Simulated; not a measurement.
## Si: Sb on a Si site

Level of theory: PBE, collinear spin where a state has unpaired electrons to hold, scalar-relativistic; plane waves to 420 eV (PAW set soft_2), k-mesh 2×2×2 shifted by half a step.

The relaxed host crystal (Kohn–Sham gap 0.61 eV over the whole zone):

```
Si
1.0
     0.00000    2.73505    2.73505
     2.73505    0.00000    2.73505
     2.73505    2.73505    0.00000
Si
2
Direct
  0.25000 0.25000 0.25000
  0.00000 0.00000 0.00000
```

Supercell of 32 atoms, rows of the matrix [[-1,-1,-1],[-1,-1,3],[-1,3,-1]] times the cell vectors; Sb on a Si site at (0.250, 0.250, 0.250) in fractions of the cell above. Atoms are relaxed at the host's cell; charged cells sit in a uniform background.

Distances from the Sb atom (Å), by shell of the perfect crystal:

| shell | perfect crystal | charge +1 | charge 0 |
| --- | --- | --- | --- |
| 4 Si | 2.37 | 2.56 | 2.57 |

```
charge  moment of the cell (μB)  moment on Sb (μB)  gap of the cell on the mesh (eV)                                carriers
    +1                     0.00               0.00                              1.38                       none in the bands
     0                     0.39               0.00                              0.00  in a band of the host or near its edge
```

On this mesh the host's own supercell has a gap of 1.39 eV.

At charge 0 a carrier lies in a band of the host or at its edge (levels aligned by the semicore states), so it isn't shown to be bound to the defect (semilocal functionals spread carriers too far and can miss a bound one), and no level is taken from that state.

No formation energy is given, since the neutral cell holds a carrier in a band.

Relaxed cell at charge +1:

```
Si Sb_Si charge 1
1.0
    -5.4701   -5.4701   -5.4701
     5.4701    5.4701   -5.4701
     5.4701   -5.4701    5.4701
Sb Si
1 31
Direct
  0.5000 0.7500 0.5000
  0.5000 0.4961 0.7514
  0.2461 0.7500 0.7514
  0.5000 0.2500 0.0000
  0.2486 0.4986 0.9947
  0.0000 0.7500 0.0000
  0.5000 0.0014 0.2461
  0.2486 0.2447 0.2486
  0.9947 0.4986 0.2486
  0.7514 0.7500 0.2461
  0.2461 0.0014 0.5000
  0.0000 0.2500 0.5000
  0.7514 0.4961 0.5000
  0.0053 0.0039 0.7539
  0.7539 0.2553 0.7539
  0.7539 0.0039 0.0053
  0.5000 0.7500 0.7707
  0.5000 0.4985 0.0009
  0.2485 0.7500 0.0009
  0.5000 0.2509 0.2485
  0.2293 0.4793 0.2293
  0.0009 0.7500 0.2485
  0.5000 0.0207 0.5000
  0.2485 0.2509 0.5000
  0.0009 0.4985 0.5000
  0.7707 0.7500 0.5000
  0.2524 0.0015 0.7515
  0.9991 0.2491 0.7476
  0.7515 0.5024 0.7515
  0.9991 0.9976 0.9991
  0.7476 0.2491 0.9991
  0.7515 0.0015 0.2524
```

Caveats: semilocal functionals make gaps too small, which shifts levels too; small supercell, so energies and levels can be off by tenths of an eV; the atoms kept the symmetry of the start, so a distorted state could lie lower.

Timing: 6 of the runs behind this took 0.78 to 28 s of wall time each (median 4 s), on 8 threads of Arm Neoverse V1. For example: PBE cell relaxation (2 atoms), 0.81 s; PBE phonon run, 2.3 s; PBE single point (32 atoms), 5.7 s; PBE relaxation (2 runs, 32 atoms), 9 to 28 s each. Launch command: `dft run input.yaml --threads 8 --pin off --max-ram 16384MiB --backend cpu --events-out ev --progress --plain --runs-dir out`. This isn't a like-for-like benchmark. The machines were shared with other jobs. The program was a development build.
